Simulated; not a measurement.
**Ag₂S: a fit and a missing row**

Ag₂S, Fm-3m, a = 6.235 Å. This isn't the usual stable structure of the compound. The program: PBE, PAW, 420 eV, Γ-centred 12×12×12 mesh on 3 atoms, Gaussian smearing 0.10 eV; no spin polarisation. Symmetry fixes shape and atoms, so the cell is only scaled; pressure is positive in compression.

```
V (Å³/atom) P (GPa)
     17.779    11.47
     18.385     7.75
     18.991     4.67
     19.597     2.12
     20.203     0.00
     20.809    -1.76
     21.416        ?
     22.224    -4.77
```

Take V0 = 20.203 Å³/atom, fit the third-order Birch–Murnaghan form to the other rows, and predict the missing pressure.

With the Eulerian strain f = ½[(V0/V)^(2/3) − 1] and y = P/[3f(1 + 2f)^(5/2)], the form is the line y = B0 + 1.5 B0 (B0′ − 4) f. Rows (f, y): 0.04447, 69.5; 0.03244, 68.1; 0.02105, 66.7; 0.01026, 65.5; -0.00976, 63.1; -0.03079, 60.5. Means f = 0.01128, y = 65.567; Σ(Δf)² = 0.003858, ΣΔfΔy = 0.4603; the slope is their ratio. y = 64.22 + 119.3 f GPa, so B0 = 64.2 GPa and B0′ = 4 + 2 × (119.3)/(3 × 64.22) = 5.24. At V = 21.416, f = -0.01906, y = 61.95 and P = -3.21 GPa. The run gave -3.21 GPa, the same to the digits shown.

Cost: 8 runs of about 1.1 core-minutes in all, on Arm Neoverse V1 (shared hosts).